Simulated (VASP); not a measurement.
# Smearing SIGMA (eV) for one kind of calculation, face levels against surface energy, atoms not relaxed

VASP 6.6.1, surface energy, ISMEAR = 1. Wanted: surface energy, atoms not relaxed within 0.02 J/m²; face levels within 0.04 eV.

For each material the setting was tightened step by step while the others stayed fixed. A value counts as enough if it and every tighter one keep the quantity within half of the tolerance of the tightest run.

| Material | Functional | Surface energy, atoms not relaxed: smearing SIGMA (eV) | Face levels: smearing SIGMA (eV) |
|---|---|---|---|
| Ta (slab) | RPBE | ≤ 0.4 | 0.1 |
| Cu (slab) | r2SCAN | ≤ 0.3 | 0.1 |
| Nb (slab) | RPBE | ≤ 0.4 | 0.3 |
| Ca (slab) | LDA | ≤ 0.4 | 0.1 |
| FeO (slab) | PBE | ≤ 0.4 | 0.1 |
| FeO (slab) | RPBE | ≤ 0.3 | 0.1 |
| Pd (slab) | RPBE | ≤ 0.4 | 0.1 |
| CoO (slab) | RPBE | 0.1 | ≤ 0.4 |
| TiC (slab) | PBE | ≤ 0.4 | 0.2 |

A ≤ means that even the loosest run tried was enough; a > means that the value before the tightest run was still off, so the need isn't settled.

In 8 of the 9 series the face levels asks for a tighter value than the surface energy, atoms not relaxed, in 1 it is the other way round.

Cost: 9 timed runs behind this (inputs of 6 to 20 atoms) took 16 min to 2.3 h of wall time each (median 81 min), on 4 to 8 MPI ranks of various AMD EPYC and Intel Xeon processors. Among them: LDA relaxation (7 atoms), 22 min on 4 MPI ranks; r2SCAN relaxation (6 atoms), 2.3 h on 4 MPI ranks. This isn't a like-for-like benchmark. The hosts were shared, so the times are rough.
